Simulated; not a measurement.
Relativistic treatment of GaNi

```
Ga Ni
1.0
     2.88600    0.00000    0.00000
     0.00000    2.88600    0.00000
     0.00000    0.00000    2.88600
Ga Ni
1 1
Direct
  0.00000 0.00000 0.00000
  0.50000 0.50000 0.50000
```

Atoms are numbered in the order listed.

Conventional cell: a = 2.886 Å, b = 2.886 Å, c = 2.886 Å, α = 90.00°, β = 90.00°, γ = 90.00°. Around Ga (atom 1) lie 8 Ni at 2.50 Å. Ni (atom 2) has 8 Ga at 2.50 Å as nearest neighbours.

The geometry is COD entry 1523760, unchecked; take it as a test cell.

One fixed cell is solved with PBE by all-electron LAPW under different relativistic treatments. Pressure is positive in compression.

Sampling and basis: a Γ-centred 14×14×14 k mesh, Fermi–Dirac smearing of 0.08 eV, basis error target 0.25 meV/atom, spin-polarised from start moments Ni2 1.5 μB (the moments died away, and the run ended non-magnetic).

| setting | P (GPa) |
| --- | --- |
| scalar-relativistic | 5.60 |
| non-relativistic | ? |
| with spin–orbit coupling | 5.61 |
| scalar-relativistic, inner shells corrected to Dirac | 5.60 |

**Question.** Give the missing entry: row "non-relativistic", column "P (GPa)".

**Answer.** 8.36.

Cost: 4 timed runs behind this (inputs of 2 atoms) took 55 s to 23 min of wall time each, on one thread of Arm Neoverse V1 (where recorded). Launch command: `dft run input.yaml --threads 1 --pin off --max-ram 3072MiB --backend cpu --events-out ev --progress --plain --runs-dir out`. Some hosts were shared with other jobs. The program was a development build.
